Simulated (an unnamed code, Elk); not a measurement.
**Density of states of Y**

```
Y
1.0
     3.65150    0.00000    0.00000
    -1.82575    3.16229    0.00000
     0.00000    0.00000    5.74740
Y
2
Direct
  0.33333 0.66667 0.25000
  0.66667 0.33333 0.75000
```

The cell is COD entry 1539818, as deposited and not checked against the literature; nothing was relaxed.

Method: DFT, PBE, all-electron APW+lo, Dirac cores, scalar-relativistic bands in Elk 11.2.3 with local patches.

The runs use a Γ-centred 9×9×5 k mesh, Fermi–Dirac smearing of 0.0544 eV, R·Kmax = 8 on the mean sphere radius, lmax = 10, no spin polarisation; the unnamed code's LAPW agrees with Elk's plain run of this crystal in finding no gap (where the two part, Elk's levels and gaps are left out).

Q: Which of the resolved shells contributes most within 0.3 eV of the Fermi level?

A: Y d, with 35 % of all states there; Y p follows with 5 %.

Q: Where is the centre of the filled Y d states between -15 eV and the top of the filled states?

A: -0.81 eV from the Fermi level.

Q: Tabulate the density of states.

A: States per eV and cell, averaged over 0.4 eV, from -4.8 to 5.9 eV, with energies (bin centres) from the Fermi level; empty bins are left out. The partial columns, the largest 5 alone, are parts inside the muffin-tin spheres by angular momentum, or the part between the spheres (interstitial), summed over atoms of an element.
```tsv
E (eV)	total	Y d	interstitial	Y p	Y s	Y f
-4.7	0.02	0.00	0.02	0.00	0.00	0.00
-4.3	0.13	0.00	0.11	0.00	0.03	0.00
-3.9	0.26	0.00	0.20	0.01	0.05	0.00
-3.5	0.39	0.00	0.30	0.01	0.07	0.00
-3.1	0.47	0.01	0.37	0.02	0.08	0.00
-2.7	0.60	0.03	0.45	0.03	0.09	0.00
-2.3	0.85	0.07	0.63	0.04	0.11	0.00
-2.0	1.41	0.20	1.00	0.05	0.15	0.00
-1.6	1.88	0.37	1.28	0.07	0.16	0.00
-1.2	2.19	0.56	1.43	0.07	0.12	0.00
-0.8	2.29	0.73	1.42	0.07	0.06	0.00
-0.4	2.86	1.00	1.71	0.13	0.02	0.00
0.0	3.96	1.38	2.34	0.21	0.02	0.01
0.4	2.45	0.90	1.42	0.13	0.01	0.01
0.7	2.11	0.88	1.13	0.09	0.01	0.01
1.1	4.17	1.84	2.12	0.17	0.02	0.02
1.5	4.09	1.97	1.94	0.13	0.02	0.02
1.9	3.74	2.04	1.59	0.08	0.02	0.01
2.3	2.79	1.60	1.12	0.05	0.01	0.01
2.7	1.34	0.83	0.48	0.02	0.00	0.01
3.1	1.84	1.19	0.62	0.02	0.00	0.01
3.4	1.91	1.27	0.60	0.02	0.00	0.01
3.8	2.29	1.57	0.67	0.02	0.01	0.01
4.2	2.70	1.89	0.74	0.03	0.01	0.02
4.6	3.76	2.73	0.94	0.04	0.02	0.02
5.0	4.18	3.17	0.93	0.05	0.02	0.02
5.4	3.08	2.27	0.70	0.05	0.05	0.01
5.8	2.13	1.34	0.62	0.07	0.08	0.01
```

Wall-clock times with 2 atoms in the input: unnamed code, 19 s on one thread of Arm Neoverse V2. The unnamed code was a development build.
